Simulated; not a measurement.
**MgO2: the effect of functional**

MgO2:

```
Mg O
1.0
     1.57200    0.90760    3.42265
    -1.57200    0.90760    3.42265
     0.00000   -1.81519    3.42265
Mg O
1 2
Direct
  0.00000 0.00000 0.00000
  0.57121 0.57121 0.57121
  0.42879 0.42879 0.42879
```

The cell comes from a database or a generator and needn't be the stable form of this composition.

The cell isn't the ideal one: volume scaled by 0.94.

Alike in all runs:

| Quantity | Value |
| --- | --- |
| Program | unnamed code |
| Task | single point |
| Potentials or basis | all-electron LAPW, scalar-relativistic |
| Basis error allowed | 0.002 eV/atom |
| k mesh | 10 × 10 × 10 |
| Occupations | fermi-dirac, width 0.05 eV |
| Spin | no spin polarisation |

```tsv
functional	cutoff	gap on the mesh (eV)	pressure (GPa)
LDA	575 eV (chosen from the basis error)	?	?
PBEsol	574 eV (chosen from the basis error)	2.62	3.7
r2SCAN	575 eV (chosen from the basis error)	3.34	3.4
```

Problem. What does the run with functional LDA give?

Solution. gap on the mesh 2.58 eV; pressure -2.0 GPa.

A k mesh can miss the band edges.

Wall-clock times with 3 atoms in the input: LDA single point, 19 s; PBEsol single point, 20 s; r2SCAN single point, 22 s. They ran on 2 threads of Arm Neoverse V1. The times give a sense of scale, and aren't a controlled comparison. The hosts were shared with other jobs. The program was a development build.
